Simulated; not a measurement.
**One structure, 3 elements: FeSb2, Sb2Ru, Sb2Os**

Plane-wave DFT with scalar-relativistic PAW potentials, cutoff 420 eV, Γ-centred meshes chosen by cell and gap, Gaussian smearing with energies taken to zero width. Every cell was relaxed (cell and atoms) in a run of its own, within the symmetry of its start. Functional: PBEsol.

All members share space group Pnnm and the same sites; only the element on one set of sites changes (Fe, Ru, Os). Members needn't be the stable form of their composition. Energies over the elements, where given, are against the elements' standard states in the same functional (H₂, N₂, O₂ and halogens uncorrected, Hg as a solid). The first member:

Space group Pnnm (No. 58). a = 5.773 Å, b = 6.430 Å, c = 3.118 Å, α = 90.00°, β = 90.00°, γ = 90.00°
| atom | site | symmetry | x | y | z |
| --- | --- | --- | --- | --- | --- |
| Fe | 2a | ..2/m | 0.0000 | 0.0000 | 0.0000 |
| Sb | 4g | ..m | 0.1909 | 0.3535 | 0.0000 |

How do size, gap and binding change down the group?

| compound | V (Å³/atom) | a (Å) | b (Å) | c (Å) | gap on mesh (eV) | energy over elements (eV/atom) |
| --- | --- | --- | --- | --- | --- | --- |
| FeSb2 | 19.29 | 5.773 | 6.430 | 3.118 | 0.00 | -0.095 |
| Sb2Ru | 21.01 | 5.957 | 6.664 | 3.176 | 0.00 | -0.257 |
| Sb2Os | 21.27 | 5.955 | 6.688 | 3.204 | 0.32 | -0.018 |

Over the series the volume grows at each step down the group; a gap opens only for Os (gaps under about 0.1 eV aren't resolved; a zero can be real, or an error of the semilocal functional, which closes small gaps); binding against the elements is strongest for Ru. Os is hardly larger than Ru here (21.27 against 21.01 Å³/atom), as one expects from the lanthanide contraction and relativistic shrinking of 6s.

Spin-orbit coupling is left out, which matters for the bands of heavy elements. Only parallel moments were tried here.

Cost: 7 timed runs behind this took 3.2 s to 30 min of wall time each (median 4.8 s), on 1 to 4 threads of various Arm Neoverse and Intel Xeon processors (where recorded). Launch command of the longest: `dft run input.yaml --threads 1 --pin off --max-ram 2560MiB --backend cpu --events-out ev --progress --plain --runs-dir out`. Some hosts were shared with other jobs. The program was a development build.
